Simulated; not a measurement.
The system is TiP.

```
Ti P
1.0
     4.23391    0.00000    0.00000
    -2.11696    3.66667    0.00000
     0.00000    0.00000    4.87092
Ti P
2 2
Cartesian
  0.0000 2.4444 1.2177
  2.1170 1.2222 3.6532
  2.1170 1.2222 1.2177
  0.0000 2.4444 3.6532
```

The cell comes from a database or a generator and needn't be the stable form of this composition.

| Item | Value |
| --- | --- |
| Program | unnamed code |
| Task | relaxation of cell and atoms |
| Functional | r2SCAN |
| Potentials or basis | built-in PAW |
| Cutoff | 500 eV (not typed: the program's choice for these potentials) |
| k mesh | 7 × 7 × 6 |
| Occupations | fermi-dirac, width 0.05 eV |
| Spin | no spin polarisation |
| Hubbard terms | Ti d U = 5 eV |

At the start: volume 18.90 Å³/atom.

**Question.** Where does the relaxation end?

**Answer.** It ends after 6 steps and the volume is 20.11 Å³/atom (+6.4 %); space group P6_3/mmc (No. 194, to 0.05 Å).

The path:
```tsv
step	energy change (eV)	largest force (eV/Å)	volume (Å³)
1	0.0000	0.0000	75.62
2	-0.0702	0.0000	79.17
3	-0.0760	0.0000	80.01
4	-0.0775	0.0000	80.45
5	-0.0775	0.0000	80.46
6	-0.0792	0.0000	80.46
```

Final structure:
```
CELL_PARAMETERS angstrom
4.30217 0.00000 0.00000
-2.15109 3.72579 0.00000
0.00000 0.00000 5.01965
ATOMIC_POSITIONS crystal
Ti 0.33333 0.66667 0.25000
Ti 0.66667 0.33333 0.75000
P 0.66667 0.33333 0.25000
P 0.33333 0.66667 0.75000
```

Caveat: the plane-wave basis is chosen anew once the cell has moved, so the energies of steps on either side of that aren't comparable; U without spin polarisation on a metal has little footing; the PAW data sets come from PBE, with cores solved anew for the run's functional, which leaves a small shift of forces and pressure; the U is typed as a test and isn't derived for this compound.

Run time: the r2SCAN+U cell relaxation behind this (4 atoms in its input) took 34 s on 2 threads of Arm Neoverse V2, with a peak memory of 0.63 GiB. The command was `dft run input.yaml --threads 2 --pin off --max-ram 5632MiB --backend cpu --events-out ev --progress --plain --runs-dir out`. The host was shared, and the program was a development build.
